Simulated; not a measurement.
A run of the program is set up as follows.

The input input.yaml:

```yaml
crystal:
  lattice:
    - [4.02918278, 0.0, 0.0]
    - [0.0, 4.02918278, 0.0]
    - [0.0, 0.0, 4.02918278]
  atoms:
    - { symbol: Nb, position: [0.5, 0.5, 0.5] }
    - { symbol: K, position: [0.0, 0.0, 0.0] }
    - { symbol: O, position: [0.5, 0.5, 0.0] }
    - { symbol: O, position: [0.5, 0.0, 0.5] }
    - { symbol: O, position: [0.0, 0.5, 0.5] }
kpoints:
  mp_grid: { grid: [7, 7, 7] }
scf:
  occupations: { method: fermi_dirac, width: 0.05 }
hamiltonian:
  xc: pbe
  pseudopotentials: { kind: all_electron, lapw: { basis_error: 0.001 } }
output:
  forces: true
  stress: true
  eigenvalues: true
  populations: true
```

Potentials or basis: all-electron LAPW, scalar-relativistic.

Launch:

```bash
$ dft run input.yaml --threads 4 --pin off --max-ram 12288MiB --backend cpu --events-out ev --progress --plain --runs-dir out
```

(1) What does it give for the Loewdin charges?

(2) Estimate the band gap on the k mesh.

(3) What does it give for the pressure?

## Answers

(1) Nb +1.49; K +0.83; O -0.71 e.

(2) 1.58 eV, indirect (least direct gap 2.18 eV).

(3) -0.3 GPa.

Caveat: an odd mesh through Γ misses points on the zone boundary, where band edges often lie.

The PBE single point behind this (5 atoms in its input) needed 9.9 s on 4 threads of Intel Xeon at 2.7 GHz, with a peak memory of 0.53 GiB. The host was shared with other jobs. The program was a development build.
